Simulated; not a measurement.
Input and command of a plane-wave DFT calculation:

```yaml
crystal:
  lattice:
    - [3.918, 0.0, 0.0]
    - [0.0, 3.918, 0.0]
    - [0.0, 0.0, 3.918]
  atoms:
    - { symbol: V, position: [0.0, 0.5, 0.5] }
    - { symbol: V, position: [0.5, 0.0, 0.5] }
    - { symbol: V, position: [0.5, 0.5, 0.0] }
    - { symbol: Pt, position: [0.0, 0.0, 0.0] }
basis:
  ecutwfc: 420
kpoints:
  mp_grid: { grid: [12, 12, 12] }
hamiltonian:
  xc: pbe
scf:
  occupations: { method: gaussian, width: 0.1 }
output:
  forces: true
  stress: true
  eigenvalues: true
  populations: true
  write_density: true
  write_potential: true
  elf: true
  volumetric_format: npy
```

```bash
dft run input.yaml --threads 1 --pin off --max-ram 2560MiB --backend cpu --events-out ev --progress --plain --runs-dir out
```

Processor: Arm Neoverse V1, 1 thread, on a host shared with other jobs.

Q: Estimate time, memory and problem size.

A: About 12 s on 1 thread of Arm Neoverse V1, with other jobs on the host, peak memory 0.41 GiB. It solves 35 bands at 84 k points (the mesh reduced by the symmetry that the task leaves, which can be less than the crystal's) with about 1189 plane waves, in 6 SCF iterations.
